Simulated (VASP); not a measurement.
Set up this calculation in VASP 6.6.1, as the native input.

- Task: single point
- Functional: PBE
- Potentials or basis: VASP PAW PBE potentials, release 64 (Al, Ga_d, P)
- Cutoff: 520 eV
- k mesh: 4 × 4 × 4
- Occupations: gaussian, width 0.1 eV
- Spin: no spin polarisation
- Dipole correction: no
- Further INCAR settings: ALGO = Normal; EDIFF = 1e-07; NBANDS = 21

The structure of AlGaP2 lies in POSCAR:

```
AlGaP2
1.0
    3.8654923400      0.0000000000      0.0000000000
    0.0000000000      3.8654923400      0.0000000000
    0.0000000000      0.0000000000      5.4556078900
Al Ga P
1 1 2
Direct
    0.5000000000      0.5000000000      0.5000000000
    0.0000000000      0.0000000000      0.0000000000
    0.0000000000      0.5000000000      0.2503911900
    0.5000000000      0.0000000000      0.7496088100
```

The cell comes from a database or a generator and needn't be the stable form of this composition.

These files were run (other wordings do the same):

INCAR

```
SYSTEM = AlGaP2
  PREC = Accurate
  ENCUT = 520
  EDIFF = 1E-7
  ISMEAR = 0
  SIGMA = 0.1
  LREAL = .FALSE.
  LASPH = .TRUE.
  NELM = 100
  ALGO = Normal
  ISIF = 2
  LWAVE = .FALSE.
  LCHARG = .FALSE.
  GGA = PE
  NBANDS = 21
```

KPOINTS

```
Automatic mesh
0
G
  4 4 4
  0 0 0
```

Potentials or basis: VASP PAW PBE potentials, release 64 (Al, Ga_d, P).

Command:

```bash
$ cat potpaw_PBE.64/Al/POTCAR potpaw_PBE.64/Ga_d/POTCAR potpaw_PBE.64/P/POTCAR > POTCAR
$ mpirun -np 1 vasp_std > vasp.out
```

It gave:

```yaml
Pressure: 2.1 GPa
Largest_force: 0.074 eV/Å
Band_gap_on_the_k_mesh: 1.62 eV, indirect (least direct gap 1.68 eV)
```

Run time: 14 s on 1 thread of Intel(R) Xeon(R) 6975P-C (Granite Rapids) (shared host), peak memory 0.19 GiB.
